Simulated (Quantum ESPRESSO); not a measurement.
Input of a Quantum ESPRESSO 7.5 run:

File pw.in:

```
&CONTROL
  calculation = 'scf'
  prefix = 'pwscf'
  outdir = './tmp'
  pseudo_dir = './pseudo'
  tprnfor = .true.
  disk_io = 'low'
/
&SYSTEM
  ibrav = 0
  nat = 1
  ntyp = 1
  ecutwfc = 70
  nbnd = 15
  input_dft = 'scan'
  occupations = 'smearing'
  smearing = 'fd'
  degauss = 0.00367493
  nspin = 2
  starting_magnetization(1) = 0.0385
  vdw_corr = 'grimme-d3'
  dftd3_version = 4
/
&ELECTRONS
  conv_thr = 1d-06
  electron_maxstep = 120
  mixing_beta = 0.3
  diagonalization = 'rmm-paro'
/
ATOMIC_SPECIES
Nb    92.9064 Nb_ONCV_PBE-1.2.upf
CELL_PARAMETERS angstrom
  -1.6639500000    1.6639500000    1.6639500000
   1.6639500000   -1.6639500000    1.6639500000
   1.6639500000    1.6639500000   -1.6639500000
ATOMIC_POSITIONS crystal
Nb     0.0000000000    0.0000000000    0.0000000000
K_POINTS automatic
11 11 11 0 0 0
```

File pp_density.in:

```
&INPUTPP
  prefix = 'pwscf'
  outdir = './tmp'
  filplot = 'density.dat'
  plot_num = 0
/
&PLOT
  nfile = 1
  filepp(1) = 'density.dat'
  iflag = 3
  output_format = 6
  fileout = 'density.cube'
/
```

The input pp_potential.in:

```
&INPUTPP
  prefix = 'pwscf'
  outdir = './tmp'
  filplot = 'potential.dat'
  plot_num = 11
/
&PLOT
  nfile = 1
  filepp(1) = 'potential.dat'
  iflag = 3
  output_format = 6
  fileout = 'potential.cube'
/
```

pp_spin.in

```
&INPUTPP
  prefix = 'pwscf'
  outdir = './tmp'
  filplot = 'spin.dat'
  plot_num = 6
/
&PLOT
  nfile = 1
  filepp(1) = 'spin.dat'
  iflag = 3
  output_format = 6
  fileout = 'spin.cube'
/
```

The input pp_elf.in:

```
&INPUTPP
  prefix = 'pwscf'
  outdir = './tmp'
  filplot = 'elf.dat'
  plot_num = 8
/
&PLOT
  nfile = 1
  filepp(1) = 'elf.dat'
  iflag = 3
  output_format = 6
  fileout = 'elf.cube'
/
```

Potentials or basis: SG15 PBE 1.2.

Run with:

```console
$ OMP_NUM_THREADS=1 pw.x -in pw.in > pw.out
$ OMP_NUM_THREADS=1 pp.x -in pp_density.in > pp_density.out
$ OMP_NUM_THREADS=1 pp.x -in pp_potential.in > pp_potential.out
$ OMP_NUM_THREADS=1 pp.x -in pp_spin.in > pp_spin.out
$ OMP_NUM_THREADS=1 pp.x -in pp_elf.in > pp_elf.out
```

Estimate the band gap on the k mesh.

none (metal or under the smearing width).

What does it give for the absolute moment?

0.04 μB per cell.

Estimate the site moments.

Nb +0.03 μB.

The Quantum ESPRESSO run behind this needed 87 s (wall time) on one thread of Intel Xeon at 2.8 GHz (Skylake/Cascade Lake). The host was shared, so the time is rough.
